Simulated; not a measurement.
# MoP2 (Cmc2_1): reference runs

Reference runs on MoP2: the cell as given and a disturbed copy.

All numbers are computed with an electronic-structure code; they aren't measurements. Logs are shortened: lines on timing, memory, paths and dates and some standing lists are left out, and cuts for length are marked.

## (1) The structure

The structure is orthorhombic, space group Cmc2_1 (No. 36). Conventional cell: a = 3.163 Å, b = 11.197 Å, c = 4.994 Å, α = 90.00°, β = 90.00°, γ = 90.00°. Mo (site symmetry m) is surrounded by 7 P at 2.48 to 2.51 Å. Around P (site symmetry m) lie 1 P at 2.15 Å. P (site symmetry m) is surrounded by 1 P at 2.15 Å.

The cell is a database's computed one.

## (2) Single point, PBE

input.yaml

```yaml
crystal:
  lattice:
    - [1.5816962839, -5.5984783355, 0.0]
    - [1.5816962839, 5.5984783355, 0.0]
    - [0.0, 0.0, 4.99442287]
  atoms:
    - { symbol: Mo, position: [0.09352504, 0.90647496, 0.99906604] }
    - { symbol: Mo, position: [0.90647496, 0.09352504, 0.49906604] }
    - { symbol: P, position: [0.70035333, 0.29964667, 0.69570753] }
    - { symbol: P, position: [0.29964667, 0.70035333, 0.19570753] }
    - { symbol: P, position: [0.4308797, 0.5691203, 0.88022744] }
    - { symbol: P, position: [0.5691203, 0.4308797, 0.38022744] }
hamiltonian:
  xc: pbe
  pseudopotentials: { kind: paw }
kpoints:
  mp_grid: { grid: [9, 9, 6] }
scf:
  occupations: { method: fermi_dirac, width: 0.05 }
output:
  forces: true
  stress: true
  eigenvalues: true
```

Potentials or basis: built-in PAW.

Started as:

```bash
> dft run input.yaml --threads 2 --pin off --max-ram 5120MiB --backend cpu --events-out ev --progress --plain --runs-dir out
```

The program printed:

```text
Warning: RAYON_NUM_THREADS=2 ignored (pool sized by the plan → 2); use --threads N
Engine: dft, aarch64-unknown-linux-gnu
Pseudopotentials: kind: paw
Pseudopotential: Mo, paw, valence charge 14, recommended cutoff 420 eV (normal), Mo.paw
Pseudopotential: P, paw, valence charge 5, recommended cutoff 420 eV (normal), P.paw
Functional definition: PBE
  parameter kappa = 0.804
  parameter beta = 0.06672455060314922
  exchange = pbe_x(kappa = kappa, mu = beta*pi^2/3)
  correlation = pbe_c(beta = beta)
Crystal: 6 atoms, lattice volume = 88.452 Å³
Basis set: ecut = 420 eV, 1743 PW (Γ), exchange–correlation on 80×80×72 points (8 copies of the dense FFT grid, shifted against one another)
Bands: 30, of which v1, the nominal top of the filled ones, is band 24 counted from 1 (23 counted from 0)
Symmetry: 4 space group operations
Space group: Cmc21 (ITA 36), of the structure as read, at distance tolerance 4.5e-5 Å
k-points: 100 of 486 (time reversal used)
Non-local potential: Mo, projectors of the file, l = 0: 3, l = 1: 2, l = 2: 2, l = 3: 1
Non-local potential: P, projectors of the file, l = 0: 2, l = 1: 2, l = 2: 2
PAW form: soft (Blöchl's): semilocal exchange-correlation on the pseudo side does not see the compensation charge
PAW one-centre angular grid: Mo, 590 points (default); XC on 64 Gauss nodes
PAW one-centre angular grid: P, 110 points (default); XC on 64 Gauss nodes
Initial density: superposition of atomic densities (neutral atoms: chi_scale 0, normalization atom), corrected by the library's trained network
Initial wavefunctions: pseudopotential atomic-orbital guess
Functional: x = pbe(κ = 0.804, μ = 0.2195149727645171), c = pbe(β = 0.06672455060314922)
SCF iter   1: F=—  HF=-12938.037765 eV  |F-HF|=—  |Δ(HF+E_count)|=         —  Δρ=6.54e-3  dr2=2.42e-2  ethr=1.77e-3  ⟨swp⟩=6.5  Hψ=14328  notcnv=0
preconditioner: auto → Kerker (q_TF=auto, 2.464 Å⁻¹)  [metal: Δε(μ)=0.036 eV  Ē_g=7.479 eV  σ=0.050 eV  W_gap=0.18  n_scr=22 (ndim 8)  ℏωp=22.3 eV  f_vac=0.000  D(μ)=0.94/eV (n_scr^D=4)]
SCF iter   2: F=—  HF=-12938.038238 eV  |F-HF|=—  |Δ(HF+E_count)|=   4.73e-4  Δρ=3.53e-3  dr2=6.66e-3  ethr=5.04e-5  ⟨swp⟩=1.6  Hψ=3937  notcnv=0  defer=3
SCF iter   3: F=—  HF=-12938.038798 eV  |F-HF|=—  |Δ(HF+E_count)|=   5.60e-4  Δρ=5.20e-4  dr2=2.55e-4  ethr=1.39e-5  ⟨swp⟩=2.5  Hψ=4682  notcnv=0  defer=3
SCF iter   4: F=—  HF=-12938.038774 eV  |F-HF|=—  |Δ(HF+E_count)|=   2.38e-5  Δρ=1.22e-4  dr2=1.37e-5  ethr=5.32e-7  ⟨swp⟩=2.3  Hψ=4444  notcnv=0  defer=3
SCF iter   5: F=—  HF=-12938.038771 eV  |F-HF|=—  |Δ(HF+E_count)|=   3.46e-6  Δρ=2.43e-5  dr2=6.58e-7  ethr=2.84e-8  ⟨swp⟩=2.5  Hψ=4658  notcnv=0  defer=3
SCF iter   6: F=-12938.038771 eV  HF=-12938.038771 eV  |F-HF|=7.28e-10  |Δ(HF+E_count)|=   8.62e-8  Δρ=5.58e-6  dr2=3.12e-8  ethr=2.08e-10  ⟨swp⟩=6.8  Hψ=13014  notcnv=0
SCF 1 converged in 6 iterations: F = -12938.038771 eV  dr2 = 3.12e-8
SCF converged after 6 iterations
Free energy (F): -12938.038771 eV
Harris-Foulkes:  -12938.038771 eV  (|F-HF|=7.28e-10)
Internal energy: -12938.030542 eV  (E = F + TS)
E sigma→0 (E₀):  -12938.034656 eV
Entropy (-TS):   -0.008229 eV (-1.372 meV/atom)
Fermi energy:    14.541779 eV
--- Per-component energies (eV) ---
  E_band       = -139.496327
  E_kinetic    = 1175.826128
  E_local      = -2531.805249  (includes V_loc(G=0)·N_el)
  E_nonlocal   = 418.986197
  E_hartree    = 912.363759
  E_xc         = -618.808334
  E_vxc        = -709.197627  (∫ρ·V_xc dr)
  E_paw        = -8679.951695  (= ΣΔE_a)
  E_vpaw       = -318.036852  (= ΣTr[D̂ρ^β])
  E_aug_tail   = 0.000111  (compensation charges beyond the density's cutoff)
  E_ewald      = -3614.641458
  E_smearing   = -0.008229  (= −TS)
  E_closure    = 0.000000  (closes the sum)
  Σ components = -12938.038771   (vs F -12938.038771, Δ=0.00e0)
--- Forces (eV/Å), atoms counted from 1 ---
  atom   1  Mo     0.00000000     0.02642325    -0.01893459
  atom   2  Mo     0.00000000    -0.02642325    -0.01893459
  atom   3  P      0.00000000    -0.30231168     0.12427972
  atom   4  P      0.00000000     0.30231168     0.12427972
  atom   5  P      0.00000000    -0.04767725    -0.10533726
  atom   6  P      0.00000000     0.04767725    -0.10533726
  max |Σ_I F_I| component: 1.57e-5 eV/Å
--- Stress (GPa, compression-positive) ---
        0.484814       0.000000       0.000000
        0.000000       1.746923       0.000000
        0.000000       0.000000       1.751503
  P = ⅓ Tr σ = 1.3277 GPa (13.277 kbar)
--- Band table (eV; the first three rows and the last of 100) ---
  k-point 0: bands = ["-46.4142", "-46.4002", "-20.5825", "-20.5752", "-20.5629", "-20.5261", "-20.4578", "-20.4453", "-0.1889", "2.2303", "4.5673", "5.2449", "7.9683", "8.5654", "9.5759", "10.1278", "10.8260", "12.1774", "12.2295", "12.2528", "12.5252", "13.1207", "13.4748", "13.6355", "14.8767", "15.5711", "15.8112", "16.3742", "17.0446", "18.7313"]
  k-point 1: bands = ["-46.4133", "-46.4011", "-20.5812", "-20.5740", "-20.5642", "-20.5322", "-20.4546", "-20.4445", "-0.0356", "2.1287", "4.6052", "4.9129", "7.9947", "8.6816", "8.8623", "10.8323", "11.1706", "11.7944", "11.9826", "12.3340", "13.0621", "13.1862", "13.4262", "13.9089", "15.0083", "15.6152", "15.9834", "16.6554", "16.9676", "18.5645"]
  k-point 2: bands = ["-46.4107", "-46.4037", "-20.5776", "-20.5694", "-20.5678", "-20.5458", "-20.4487", "-20.4434", "0.4025", "1.7174", "4.6099", "4.6678", "7.5497", "7.7685", "10.0226", "11.2248", "11.4943", "11.6232", "11.6851", "12.3745", "13.3523", "13.4386", "13.7586", "14.2560", "15.2932", "15.6184", "16.4059", "16.8050", "17.3373", "18.4594"]
  k-point 99: bands = ["-46.4072", "-46.4072", "-20.5727", "-20.5727", "-20.5656", "-20.5656", "-20.4388", "-20.4388", "1.4542", "1.4542", "3.4519", "3.4519", "9.1744", "9.1744", "10.4364", "10.4364", "11.7153", "11.7153", "11.7351", "11.7351", "13.0240", "13.0240", "13.5140", "13.5140", "15.6839", "15.6839", "17.0598", "17.0598", "17.3838", "17.3838"]
```

Wall time 13 s (2 threads of Arm Neoverse V1, shared host); peak memory 0.47 GiB.

Results:

```yaml
Free_energy: -12938.0388 eV
Pressure: 1.3 GPa
Largest_force: 0.327 eV/Å
Band_gap_on_the_k_mesh: none (metal or under the smearing width)
```

Forces in eV/Å, atoms in the order of the input:
```
Mo   0.000  0.026 -0.019
Mo   0.000 -0.026 -0.019
P    0.000 -0.302  0.124
P    0.000  0.302  0.124
P    0.000 -0.048 -0.105
P    0.000  0.048 -0.105
```

Stress tensor (GPa, compression positive):
```
0.48 0.00 0.00
0.00 1.75 0.00
0.00 0.00 1.75
```

## (3) Single point, PBE (atoms moved at random, drawn with an rms of 0.05 Å)

input.yaml

```yaml
crystal:
  lattice:
    - [1.5816962839, -5.5984783355, 0.0]
    - [1.5816962839, 5.5984783355, 0.0]
    - [0.0, 0.0, 4.99442287]
  atoms:
    - { symbol: Mo, position: [0.087057, 0.9037, 0.998841] }
    - { symbol: Mo, position: [0.9024, 0.088649, 0.494417] }
    - { symbol: P, position: [0.695987, 0.293716, 0.704453] }
    - { symbol: P, position: [0.293463, 0.697749, 0.202617] }
    - { symbol: P, position: [0.408032, 0.546421, 0.879097] }
    - { symbol: P, position: [0.577089, 0.436233, 0.389106] }
hamiltonian:
  xc: pbe
  pseudopotentials: { kind: paw }
kpoints:
  mp_grid: { grid: [9, 9, 6] }
scf:
  occupations: { method: fermi_dirac, width: 0.05 }
output:
  forces: true
  stress: true
  eigenvalues: true
```

Potentials or basis: built-in PAW.

Started as:

```bash
> dft run input.yaml --threads 2 --pin off --max-ram 5120MiB --backend cpu --events-out ev --progress --plain --runs-dir out
```

The program printed:

```text
Warning: RAYON_NUM_THREADS=2 ignored (pool sized by the plan → 2); use --threads N
Engine: dft, aarch64-unknown-linux-gnu
Pseudopotentials: kind: paw
Pseudopotential: Mo, paw, valence charge 14, recommended cutoff 420 eV (normal), Mo.paw
Pseudopotential: P, paw, valence charge 5, recommended cutoff 420 eV (normal), P.paw
[... 52 lines left out ...]
  atom   2  Mo    -0.07417130     0.02819195     0.62130389
  atom   3  P     -0.00570549    -0.31457215    -0.11239093
  atom   4  P     -0.00078603     0.04732998    -0.56041749
  atom   5  P      0.48707555     0.37632900     0.26769400
  atom   6  P     -0.26331520     0.20541701    -0.58080737
  max |Σ_I F_I| component: 2.00e-5 eV/Å
--- Stress (GPa, compression-positive) ---
        0.841499       0.779000       0.059150
        0.778999       1.783934      -0.897744
        0.059150      -0.897743       0.527500
  P = ⅓ Tr σ = 1.0510 GPa (10.510 kbar)
--- Band table (eV; the first three rows and the last of 244) ---
  k-point 0: bands = ["-46.4114", "-46.3954", "-20.5870", "-20.5637", "-20.5580", "-20.5266", "-20.4565", "-20.4382", "-0.1569", "2.3299", "4.5561", "5.1770", "8.0065", "8.5767", "9.5325", "10.1351", "10.8340", "12.1286", "12.2246", "12.3881", "12.5519", "13.2037", "13.4629", "13.6618", "14.9348", "15.6180", "15.8358", "16.2346", "17.1044", "18.5606"]
  k-point 1: bands = ["-46.4105", "-46.3963", "-20.5857", "-20.5632", "-20.5596", "-20.5312", "-20.4545", "-20.4366", "-0.0036", "2.2200", "4.5918", "4.8787", "8.0124", "8.6703", "8.8641", "10.7944", "11.1876", "11.7839", "12.0084", "12.4383", "13.0282", "13.2698", "13.4239", "13.9202", "15.0820", "15.6781", "16.0074", "16.5265", "17.0279", "18.4190"]
  k-point 2: bands = ["-46.4081", "-46.3986", "-20.5815", "-20.5661", "-20.5594", "-20.5413", "-20.4510", "-20.4334", "0.4337", "1.7876", "4.5718", "4.7087", "7.5450", "7.7713", "9.9949", "11.1748", "11.5070", "11.6413", "11.7336", "12.3933", "13.3586", "13.5207", "13.7309", "14.2360", "15.3948", "15.7153", "16.4301", "16.8650", "17.2354", "18.3464"]
  k-point 243: bands = ["-46.3944", "-46.3806", "-20.7948", "-20.7659", "-20.5415", "-20.5022", "-20.4294", "-20.4146", "1.4661", "2.4375", "4.9874", "5.4035", "7.9820", "8.4977", "9.3922", "9.7397", "10.0960", "10.8149", "11.3213", "11.5419", "11.9405", "12.1391", "13.3846", "14.1390", "15.3007", "16.1921", "16.6222", "17.0564", "17.4199", "17.8992"]
```

It took 30 s on 2 threads of Arm Neoverse V1, shared host; peak memory 0.7 GiB.

What came out:

```
Free energy            : -12937.9906 eV
Pressure               : 1.1 GPa
Largest force          : 0.671 eV/Å
Band gap on the k mesh : none (metal or under the smearing width)
```

Forces on the atoms (eV/Å):
```
Mo  -0.143 -0.343  0.365
Mo  -0.074  0.028  0.621
P   -0.006 -0.315 -0.112
P   -0.001  0.047 -0.560
P    0.487  0.376  0.268
P   -0.263  0.205 -0.581
```

Levels at points of the mesh, in eV from the Fermi level:
```
            k point  band 21  band 22  band 23  band 24  band 25  band 26  band 27  band 28
 (0.00, 0.00, 0.00)    -1.99    -1.33    -1.07    -0.88     0.40     1.08     1.30     1.70
(0.00, 0.00, -0.50)    -1.08    -0.91    -0.37    -0.32     1.02     1.15     2.16     2.22
```
